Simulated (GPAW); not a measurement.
Set up this calculation in GPAW 26.7.0, as an ASE script.

```
Task                : dielectric tensor
Functional          : PBE
Potentials or basis : GPAW PAW data sets (gpaw-data 1.2.1)
Cutoff              : 600 eV
Basis               : pw
k mesh              : 5 × 5 × 5
Occupations         : fermi-dirac, width 0.001 eV
Spin                : no spin polarisation
Response ecut       : 80 eV
Maxiter             : 150
Response k mesh     : 7 × 7 × 7
Response bands      : 62
Kernels             : ["RPA"]
Coarser k mesh      : 7 × 7 × 7
```

Crystal: HfPbO3.

```
Pb Hf O
1.0
     4.23698    0.00000    0.00000
     0.00000    4.23698    0.00000
     0.00000    0.00000    4.23698
Pb Hf O
1 1 3
Cartesian
  0.0000 0.0000 0.0000
  2.1185 2.1185 2.1185
  2.1185 2.1185 0.0000
  2.1185 0.0000 2.1185
  0.0000 2.1185 2.1185
```

The cell comes from a database or a generator and needn't be the stable form of this composition.

One way to write it, as run:

run.py

```python
import numpy as np
from ase import Atoms
from ase.dft.bandgap import bandgap
from ase.io import write
from gpaw import GPAW, PW
from gpaw.response.df import DielectricFunction

atoms = Atoms(['Pb', 'Hf', 'O', 'O', 'O'],
              cell=[[4.2369817109, 0.0, 0.0],
                    [0.0, 4.2369817109, 0.0],
                    [0.0, 0.0, 4.2369817109]],
              scaled_positions=[[0.0, 0.0, 0.0],
                                [0.5, 0.5, 0.5],
                                [0.5, 0.5, 0.0],
                                [0.5, 0.0, 0.5],
                                [0.0, 0.5, 0.5]],
              pbc=True)

calc = GPAW(mode=PW(600),
            xc='PBE',
            kpts={'size': (5, 5, 5), 'gamma': True},
            occupations={'name': 'fermi-dirac', 'width': 0.001},
            nbands=38,
            convergence={'density': 1e-06},
            maxiter=150,
            txt='gpaw.txt')
atoms.calc = calc
energy = atoms.get_potential_energy()
calc.write('gs.gpw')
write('result.traj', atoms)
print(f'Energy: {energy:.6f} eV')
print('Fermi level:', round(calc.get_fermi_level(), 4), 'eV')
print(f'Gap: {bandgap(calc)[0]:.4f} eV, direct: {bandgap(calc, direct=True)[0]:.4f} eV')

for size in [(7, 7, 7)]:
    name = 'x'.join(str(n) for n in size)
    dense = calc.fixed_density(kpts={'size': size, 'gamma': True},
                               nbands=68, convergence={'bands': 62, 'eigenstates': 1e-7},
                               update_fermi_level=True, txt=f'dense-{name}.txt')
    dense.write(f'{name}.gpw', mode='all')
    df = DielectricFunction(f'{name}.gpw', frequencies=np.array([0.0]), hilbert=False, eta=0.001,
                            ecut=80, nbands=62, intraband=False, txt=f'df-{name}.txt')
    for xc in ['RPA']:
        for direction in ['x', 'y', 'z', [0, 1, 1], [1, 0, 1], [1, 1, 0]]:
            e0, e = df.get_macroscopic_dielectric_constant(xc=xc, direction=direction)
            print(f'{name} {xc} {direction}: {e0:.4f} without, {e:.4f} with local fields')
```

Potentials or basis: GPAW PAW data sets (gpaw-data 1.2.1), pw.

Run with:

```sh
$ OMP_NUM_THREADS=1 python run.py
```

Results of the run:

* Band gap on the k mesh: 2.69 eV, indirect (least direct gap 3.00 eV)
* Electronic dielectric tensor (diagonal): 6.17

Caveat: the long-wavelength limit can be off by several per cent where d states take part; spin-orbit coupling is left out, which as a rule narrows the gap of such compounds by several tenths of an eV; an odd mesh through Γ misses points on the zone boundary, where band edges often lie.

Run time: 3.8 min on 1 thread of Intel(R) Xeon(R) Processor @ 2.50GHz (Skylake/Cascade Lake), on a shared host, peak memory 0.47 GiB.
